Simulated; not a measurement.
A sound run on FePt3 (Pm-3m), volume scaled by 0.8 (DFT, LDA, PAW with the program's default frozen-core files, scalar-relativistic):

```yaml
crystal:
  lattice:
    - [3.5870198506, 0.0, 0.0]
    - [0.0, 3.5870198506, 0.0]
    - [0.0, 0.0, 3.5870198506]
  atoms:
    - { symbol: Fe, position: [0.0, 0.0, 0.0], spin: 3.0 }
    - { symbol: Pt, position: [0.0, 0.5, 0.5] }
    - { symbol: Pt, position: [0.5, 0.0, 0.5] }
    - { symbol: Pt, position: [0.5, 0.5, 0.0] }
magnetization:
  spin_polarized: true
kpoints:
  mp_grid: { grid: [8, 8, 8] }
scf:
  occupations: { method: fermi_dirac, width: 0.05 }
  lower_state_search: "off"
hamiltonian:
  xc: lda
  pseudopotentials: { kind: paw }
output:
  forces: true
  stress: true
  eigenvalues: true
  populations: true
```

It converged in 15 iterations. Site moments (μB): Fe1 2.50, Pt2 0.26, Pt3 0.26, Pt4 0.26. Cell moment 3.28 μB. Pressure 85.95 GPa.

The input is then changed, output keys apart:

```diff
-  occupations: { method: fermi_dirac, width: 0.05 }
+  occupations: { method: fermi_dirac, width: 0.01 }
+  algorithm: density_mixing
```

Problem. What does the program do with it?

Solution. Self-consistency was reached. Free energy -41153.2987 eV against -41153.3157 eV (not comparable, since the functional, the files or the filling changed), cell moment 3.29 μB, pressure 85.87 GPa.
```
Engine: dft
Pseudopotentials: kind: paw
Pseudopotential: Fe, paw, valence charge 16, recommended cutoff 420 eV (normal), Fe.paw
Pseudopotential: Pt, paw, valence charge 18, recommended cutoff 420 eV (normal), Pt.paw
Functional definition: SPW92
  exchange = slater_x
  correlation = pw_c
Crystal: 4 atoms, lattice volume = 46.153 Å³
Basis set: ecut = 420 eV, 895 PW (Γ)
Bands: 44, of which v1, the nominal top of the filled ones, is band 35 counted from 1 (34 counted from 0)
Symmetry: 48 space group operations
Space group: Pm-3m (ITA 221), of the structure as read, at distance tolerance 3.6e-5 Å
Magnetic group: BNS 221.92 (UNI 1594), of the structure as read, at distance tolerance 3.6e-5 Å
k-points: 35 of 512
Non-local potential: Fe, projectors of the file, l = 0: 3, l = 1: 2, l = 2: 3, l = 3: 1
Non-local potential: Pt, projectors of the file, l = 0: 3, l = 1: 2, l = 2: 2, l = 3: 1
PAW form: soft (Blöchl's): semilocal exchange-correlation on the pseudo side does not see the compensation charge
[...]
--- Stress (GPa, compression-positive) ---
       85.874586       0.000000       0.000000
        0.000000      85.874586       0.000000
        0.000000       0.000000      85.874586
  P = ⅓ Tr σ = 85.8746 GPa (858.746 kbar)
--- Band table (eV; the first three rows and the last of 70) ---
  k-point 0 ↑: bands = ["-70.8315", "-70.7127", "-70.7127", "-58.8400", "-25.5888", "-25.5888", "-25.5888", "-25.2015", "-25.2015", "-25.2015", "-24.8840", "-24.8840", "-24.8840", "-24.5897", "-24.5897", "-24.5897", "16.3674", "18.7774", "19.9837", "19.9837", "20.0238", "20.0238", "20.0238", "24.2373", "24.2373", "24.2373", "26.8352", "26.8352", "28.5542", "28.5542", "28.8497", "28.8497", "28.8497 …
  k-point 1 ↑: bands = ["-70.8275", "-70.7167", "-70.7126", "-58.8400", "-25.5695", "-25.5695", "-25.5587", "-25.2036", "-25.2036", "-25.2004", "-24.8887", "-24.8887", "-24.8859", "-24.6281", "-24.6039", "-24.6039", "16.6278", "18.9639", "20.0741", "20.1190", "20.2016", "20.2016", "20.2060", "24.0644", "24.3381", "24.3381", "26.6313", "26.8994", "27.8272", "27.8272", "28.2674", "28.4286", "28.8467 …
  k-point 2 ↑: bands = ["-70.8163", "-70.7278", "-70.7126", "-58.8401", "-25.5156", "-25.5156", "-25.4763", "-25.2174", "-25.2174", "-25.1933", "-24.8957", "-24.8957", "-24.8906", "-24.7352", "-24.6412", "-24.6412", "17.3622", "19.4749", "20.2956", "20.3845", "20.7248", "20.7248", "20.8275", "23.6169", "24.5914", "24.5914", "26.0371", "26.1710", "26.1710", "27.0838", "27.5058", "27.5905", "27.7957 …
  k-point 34 ↓: bands = ["-70.5990", "-70.5990", "-70.5990", "-56.0644", "-25.6076", "-25.1655", "-25.1655", "-25.1655", "-24.5410", "-24.5410", "-24.4177", "-24.4177", "-24.4177", "-22.5976", "-22.5976", "-22.5976", "19.6040", "19.6040", "19.6040", "19.7098", "23.3789", "23.3789", "23.3789", "24.6437", "24.6437", "24.6437", "25.7113", "25.7113", "27.7595", "27.8143", "27.8143", "27.8143", "29.372 …
--- Löwdin populations: 4 sites ---
  site symbol       q [e]    m [muB]
     0     Fe     15.7528     2.4906
     1     Pt     17.8451     0.2809
     2     Pt     17.8451     0.2809
     3     Pt     17.8451     0.2809
  spilling = 0.010169 (of n_electrons = 70.000000)
```

Timing: two timed runs behind this (inputs of 4 atoms) took 5.5 s of wall time each, on 2 threads of Arm Neoverse V2. Launch command: `dft run input.yaml --threads 2 --pin off --max-ram 6144MiB --backend cpu --events-out ev --progress --plain --runs-dir out`. The hosts were shared, so the times are rough. The program was a development build.
